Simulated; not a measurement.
**One structure, 3 elements: Li2Al, Li2Ga, Li2In**

Plane-wave DFT with scalar-relativistic PAW potentials, cutoff 500 eV, Γ-centred meshes chosen by cell and gap, Gaussian smearing with energies taken to zero width. Every cell was relaxed (cell and atoms) in a run of its own, within the symmetry of its start. Functional: r2SCAN.

All members share space group Cmcm and the same sites; only the element on one set of sites changes (Al, Ga, In). Members needn't be the stable form of their composition. Energies over the elements, where given, are against the elements' standard states in the same functional (H₂, N₂, O₂ and halogens uncorrected, Hg as a solid). The first member:

Space group Cmcm (No. 63). a = 4.621 Å, b = 9.639 Å, c = 4.460 Å, α = 90.00°, β = 90.00°, γ = 90.00°
```tsv
atom	site	symmetry	x	y	z
Li	4c	m2m	0.5000	0.2590	0.7500
Li	4c	m2m	0.0000	0.4097	0.7500
Al	4c	m2m	0.0000	0.0749	0.7500
```

| compound | V (Å³/atom) | a (Å) | b (Å) | c (Å) | energy over elements (eV/atom) |
| --- | --- | --- | --- | --- | --- |
| Li2Al | 16.56 | 4.621 | 9.639 | 4.460 | -0.166 |
| Li2In | 18.55 | 4.712 | 10.055 | 4.698 | -0.353 |

**Question.** Predict the member with Ga.

**Answer.** V (Å³/atom) 15.26, a (Å) 4.501, b (Å) 9.432, c (Å) 4.314, energy over elements (eV/atom) -0.322. Interpolating linearly in period between Al and In would give 17.55 Å³/atom (15.0 % too large), with -0.260 eV/atom over the elements. Over the whole series the volume has no steady trend down the group (least for Ga); all are metallic on the mesh; binding against the elements strengthens. Ga is no larger than Al here (15.26 against 16.56 Å³/atom), as one expects from the filled 3d shell's poor screening.

Cost: 7 timed runs behind this took 4.1 s to 3.8 min of wall time each (median 46 s), on 1 to 2 threads of various Arm Neoverse and Intel Xeon processors (where recorded). Launch command of the longest: `dft run input.yaml --threads 1 --pin off --max-ram 2560MiB --backend cpu --events-out ev --progress --plain --runs-dir out`. Some hosts were shared, and the program was a development build.
